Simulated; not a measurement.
The system is TiSeS.

```
CELL_PARAMETERS angstrom
3.48827 0.00000 0.00000
-1.74413 3.02093 0.00000
0.00000 0.00000 6.18189
ATOMIC_POSITIONS crystal
Se 0.66667 0.33333 0.24321
Ti 0.33333 0.66667 0.98598
S 0.00000 0.00000 0.77081
```

The cell comes from a database or a generator and needn't be the stable form of this composition.

* Program: an electronic-structure code
* Task: relaxation of cell and atoms
* Functional: PBEsol
* Dispersion: D3(BJ)-ATM
* Potentials or basis: built-in PAW
* Cutoff: 420 eV (not typed: the program's choice for these potentials)
* k mesh: 9 × 9 × 5
* Occupations: fermi-dirac, width 0.05 eV
* Spin: no spin polarisation

At the start: volume 21.71 Å³/atom.

**Question.** Where does the relaxation end?

**Answer.** It ends after 8 steps and the volume is 18.13 Å³/atom (-16.5 %); space group P3m1 (No. 156, to 0.05 Å).

Step by step:
| step | energy change (eV) | largest force (eV/Å) | volume (Å³) |
| --- | --- | --- | --- |
| 1 | 0.0000 | 0.1565 | 65.14 |
| 2 | -0.1484 | 0.1894 | 56.44 |
| 3 | -0.1851 | 0.0553 | 53.81 |
| 4 | -0.1906 | 0.0293 | 54.33 |
| 5 | -0.1913 | 0.0159 | 54.58 |
| 6 | -0.1913 | 0.0479 | 54.42 |
| 7 | -0.1914 | 0.0048 | 54.40 |
| 8 | -0.1905 | 0.0048 | 54.40 |

Final structure:
```
CELL_PARAMETERS angstrom
3.36123 0.00000 0.00000
-1.68062 2.91091 0.00000
0.00000 0.00000 5.56027
ATOMIC_POSITIONS crystal
Se 0.66667 0.33333 0.27562
Ti 0.33333 0.66667 0.98602
S 0.00000 0.00000 0.73836
```

Caveat: the volume moved by over 15 %; the plane-wave basis is chosen anew once the cell has moved, so the energies of steps on either side of that aren't comparable; the PAW data sets come from PBE, with cores solved anew for the run's functional, which leaves a small shift of forces and pressure.

Time and hardware: the run behind this (3 atoms in its input) took 28 s of wall time on 2 threads of Arm Neoverse V2, with a peak memory of 0.42 GiB. The command was `dft run input.yaml --threads 2 --pin off --max-ram 5632MiB --backend cpu --events-out ev --progress --plain --runs-dir out`. The host was shared, and the program was a development build.
